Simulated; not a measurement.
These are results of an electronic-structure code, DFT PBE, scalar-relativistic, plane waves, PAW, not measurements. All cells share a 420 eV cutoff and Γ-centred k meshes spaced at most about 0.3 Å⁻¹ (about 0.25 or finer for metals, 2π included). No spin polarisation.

All energies are static (0 K, no zero-point motion).

Two forms of Mo₂C were relaxed alike.

1.

Space group Pbcn (No. 60). a = 4.746 Å, b = 6.059 Å, c = 5.222 Å, α = 90.00°, β = 90.00°, γ = 90.00°
| atom | site | symmetry | x | y | z |
| --- | --- | --- | --- | --- | --- |
| Mo | 8d | 1 | 0.2462 | 0.8776 | 0.0797 |
| C | 4c | .2. | 0.5000 | 0.8769 | 0.7500 |

2.

Space group R-3m:H (No. 166). a = 2.991 Å, b = 2.991 Å, c = 14.493 Å, α = 90.00°, β = 90.00°, γ = 120.00°
```
atom  site  symmetry       x       y       z
  Mo    6c        3m  0.0000  0.0000  0.7514
   C    3a       -3m  0.0000  0.0000  0.0000
```

Question: Which form is favoured at zero pressure, and by what margin per atom?

Answer: Cell 1 is lower, by 69 meV/atom. Cell 1 has space group Pbcn (No. 60), 12.5 Å³/atom and no gap on its mesh; cell 2 has the anti-cadmium chloride type, space group R-3m (No. 166), 12.5 Å³/atom and no gap. In cell 1, Mo is surrounded by 3 C at 2.10–2.13 Å and 12 Mo at 2.89–3.03 Å; C has 6 Mo at 2.10–2.13 Å. In cell 2, Mo has 3 C at 2.12 Å and 12 Mo at 2.94–3.00 Å; C is surrounded by 6 Mo at 2.12 Å. Origin: cell 1, reached from a Materials Project cell; cell 2, invented, then shaken at random and relaxed again.

Cells relaxed within their symmetry can be saddle points.
